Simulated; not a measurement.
## AlAgS₂: pressure against volume

AlAgS₂, P3m1, a = 3.542 Å, c = 6.880 Å. The structure is a COD entry; whether it is the stable form wasn't checked. The program: PBE, PAW, 420 eV, Γ-centred 9×9×4 mesh on 4 atoms, Gaussian smearing 0.02 eV; no spin polarisation. Shape and atoms are relaxed at each volume; pressure is positive in compression.

| V (Å³/atom) | P (GPa) |
| --- | --- |
| 16.444 | 12.85 |
| 17.005 | ? |
| 17.565 | 5.38 |
| 18.126 | 2.46 |
| 18.687 | -0.01 |
| 19.247 | -2.10 |
| 19.808 | -3.87 |
| 20.555 | -5.81 |

Q: Take V0 = 18.687 Å³/atom, count pressures from its P0 = -0.01 GPa, fit the third-order Birch–Murnaghan form to the other rows, and predict the missing pressure.

A: With the Eulerian strain f = ½[(V0/V)^(2/3) − 1] and y = (P − P0)/[3f(1 + 2f)^(5/2)], the form is the line y = B0 + 1.5 B0 (B0′ − 4) f. Rows (f, y): 0.04449, 77.9; 0.02107, 76.9; 0.01026, 76.3; -0.00975, 75.1; -0.01905, 74.4; -0.03077, 73.6. Means f = 0.002708, y = 75.700; Σ(Δf)² = 0.003889, ΣΔfΔy = 0.2246; the slope is their ratio. y = 75.54 + 57.74 f GPa, so B0 = 75.5 GPa and B0′ = 4 + 2 × (57.74)/(3 × 75.54) = 4.51. At V = 17.005, f = 0.03245, y = 77.41 and P = 8.81 GPa. The run gave 8.81 GPa, the same to the digits shown.

Wall times with 4 atoms in the input, where recorded: PBE fixed-volume relaxation (7 runs), 26 to 36 s each; PBE cell relaxation, 35 s. They ran on one thread of Arm Neoverse V1. This isn't a like-for-like benchmark. The hosts were shared, and the program was a development build.
